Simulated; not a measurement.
## CdTe: convergence with smearing width

Input of the first run (smearing width 0.3 eV); the others differ in this setting and in those tied to it:

The input input.yaml:

```yaml
crystal:
  lattice:
    - [4.6332671542, 0.0, 0.0]
    - [-2.3166335771, 4.012527058, 0.0]
    - [0.0, 0.0, 7.60243218]
  atoms:
    - { symbol: Te, position: [0.660624, 0.333621, 0.871283] }
    - { symbol: Te, position: [0.333171, 0.665594, 0.375249] }
    - { symbol: Cd, position: [0.672465, 0.323687, 0.503089] }
    - { symbol: Cd, position: [0.333442, 0.674656, -0.001161] }
hamiltonian:
  xc: r2scan
  pseudopotentials: { kind: paw }
kpoints:
  mp_grid: { grid: [5, 5, 3] }
scf:
  occupations: { method: cold, width: 0.3 }
output:
  forces: true
  stress: true
  eigenvalues: true
```

Potentials or basis: built-in PAW.

Launch:

```sh
$ dft run input.yaml --threads 2 --pin off --max-ram 5632MiB --backend cpu --events-out ev --progress --plain --runs-dir out
```

The cell isn't the ideal one: atoms moved at random, drawn with an rms of 0.05 Å.

The cell comes from a database or a generator and needn't be the stable form of this composition.

Hardware: 2 threads of Arm Neoverse V1, with other jobs on the host.

```csv
smearing width,"energy less the tightest run, at zero smearing (meV/atom)",SCF cycles,CPU time (s),peak memory (GiB)
0.3 eV,0.00,9,53,0.72
0.2 eV,0.00,9,53,0.72
0.15 eV,0.00,7,43,0.73
0.1 eV,0.00,7,43,0.73
0.05 eV,0.00,7,43,0.73
0.025 eV,0.00,7,45,0.73
0.01 eV,0.00,7,43,0.73
0.005 eV,0.00,7,43,0.73
```

Against the tightest run, the energy stays within 1 meV/atom from 0.3 eV on. The tightest run that finished is the yardstick and may itself not be fully converged.

Caveat, for the tightest run too: odd divisions of the mesh miss points on the zone boundary, where band edges often lie, so the gap on the mesh can be too wide; spin-orbit coupling is left out, which moves the levels of the heavy elements.
